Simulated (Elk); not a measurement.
## O K-edge absorption of ZnO

```yaml
crystal:
  lattice:
    - [0.00000, 2.14000, 2.14000]
    - [2.14000, 0.00000, 2.14000]
    - [2.14000, 2.14000, 0.00000]
  atoms:
    - { symbol: Zn, position: [0.00000, 0.00000, 0.00000] }
    - { symbol: O, position: [0.50000, 0.50000, 0.50000] }
```

Atoms are numbered in the order listed.

The cell comes from COD entry 1534836, which wasn't checked; take it as a given geometry.

Method: DFT, PBE, all-electron APW+lo, Dirac cores, scalar-relativistic bands in Elk 11.2.3 with local patches.

Settings: a Γ-centred 10×10×10 k mesh, Fermi–Dirac smearing of 0.272 eV, R·Kmax = 8 on the mean sphere radius, lmax = 10, no spin polarisation; no run of a second program bears this one out, and levels, gaps and moments can depend on Elk's basis and start.

The O 1s shell is put among the bands by a local orbital, and Im ε is summed over dipole transitions between independent particles: no core hole and no many-body shifts, Lorentzian width 0.27 eV, then smoothed by a Gaussian of σ = 0.45 eV. The mean is that of the xx, yy and zz components. Energies count from the threshold (the core level to the lowest empty state), 506 eV on the Kohn–Sham scale; measured edges lie higher. Heights depend on the basis. Peak positions grow less certain, by 1 to 2 eV, past some 12 eV over an onset, and fine ripples come from the finite k mesh.

Where do the distinct peaks (prominence of 5 units or more within the range shown) of the orientation-averaged spectrum lie (height, with the largest as 100)?

5.7 eV (50), 9.7 eV (100), 13.2 eV (37).

Tabulate the spectrum, scaled to 100 at the maximum of the mean.


```csv
E − threshold (eV),mean
-1.4,1
-0.6,1
0.2,2
1.0,3
1.8,6
2.5,11
3.3,20
4.1,34
4.9,47
5.7,50
6.5,42
7.3,44
8.1,59
8.9,75
9.7,100
10.5,69
11.3,31
12.1,26
12.9,36
13.7,34
14.4,28
15.2,18
16.0,14
16.8,11
17.6,9
```

Cost: the Elk run behind this (2 atoms in its input) took 35 s (wall time) on one thread (processor not recorded).
